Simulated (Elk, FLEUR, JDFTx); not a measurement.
One calculation of Ge, 4 ways

```
CELL_PARAMETERS angstrom
0.00000 2.82891 2.82891
2.82891 0.00000 2.82891
2.82891 2.82891 0.00000
ATOMIC_POSITIONS crystal
Ge 0.75000 0.75000 0.75000
Ge 0.50000 0.50000 0.50000
```

Alike in all runs: task equation of state; functional LDA; k mesh 8 × 8 × 8; occupations fermi-dirac, width 0.05 eV; no spin polarisation; no spin-orbit coupling. LDA stands for any of its common fits.

```csv
program and potentials,plane-wave cutoff (eV),notes,equilibrium volume (Å³/atom),bulk modulus (GPa)
"JDFTx, PseudoDojo-SR-LDA-0.4.1-standard",1061,-,22.19,70.3
"JDFTx, PseudoDojo-SR-LDA-0.4.1-standard with smoothed tails",1061,-,22.19,70.3
"Elk, all-electron APW+lo, large basis",-,-,22.22,70.1
"FLEUR, all-electron, FLAPW",-,-,?,?
```

Task: Estimate from the other rows what the run with FLEUR, all-electron, FLAPW gave.

Result: Equilibrium volume 22.20 Å³/atom; bulk modulus 70.1 GPa. The other rows, which needn't bracket it: equilibrium volume 22.19 to 22.22; bulk modulus 70.1 to 70.3.

Cost: one of the runs behind this, the LDA equation of state (2 atoms in its input), needed 4.9 min (wall time) on 2 threads of AMD EPYC 7R13 (Zen 3). Command: `OMP_NUM_THREADS=2 elk`. The host was shared with other jobs, which can slow a run.
